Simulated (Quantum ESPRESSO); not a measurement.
## NdN under changes of volume

One of the cells (16.895 Å³/atom); the others are scaled copies at fixed shape and fractional positions:

```
Nd N
1.0
     0.00000    2.56600    2.56600
     2.56600    0.00000    2.56600
     2.56600    2.56600    0.00000
Nd N
1 1
Direct
  0.50000 0.50000 0.50000
  0.00000 0.00000 0.00000
```

```yaml
Program: Quantum ESPRESSO 7.5
Functional: PBEsol
Potentials_or_basis: SSSP 1.3 efficiency PBE
Cutoff: 816 eV
Density_cutoff: 6531 eV
k_mesh: 9 × 9 × 9
Occupations: fermi-dirac, width 0.05 eV
Spin: collinear spin, ferromagnetic start
Starting_moments: "[3.0, 0.0] μB"
```

```tsv
volume (Å³/atom)	energy over the lowest point (meV/atom)	pressure (GPa)
15.882	0.00	-3.1
16.220	7.39	-5.3
16.558	18.76	-7.2
16.895	?	?
17.233	53.42	-10.8
17.571	76.38	-12.3
17.909	102.61	-13.7
```

Question: What does the run at 16.895 Å³/atom give?

Answer: Energy over the lowest point 34.13 meV/atom; pressure -9.1 GPa.

Worked out: A Birch-Murnaghan fit of order 3 (a polynomial in V^(-2/3)) to the other rows has its minimum at 15.49 Å³/atom, just outside them, with B0 = V·E''(V) = 98 GPa (rough, since the energies scatter). It gives 34.20 meV/atom at 16.895 Å³/atom, against the run's 34.13, and -dE/dV = -8.2 GPa, against -9.1.

Energies are extrapolated to zero smearing.

Caveats: the potentials were made for another functional, which shifts forces and pressure; the magnetic or orbital state may not be the lowest; without U or exact exchange the f levels are misplaced, which can close gaps and shift moments and volumes.

Run times: 7 timed runs behind this (PBEsol single point; inputs of 2 atoms) took 1.8 to 2.3 min of wall time each (median 2.1 min), on one thread of Intel Xeon Platinum 8488C (Sapphire Rapids). Launch command: `OMP_NUM_THREADS=1 pw.x -in pw.in > pw.out`. The hosts were shared with other jobs, which can slow a run.
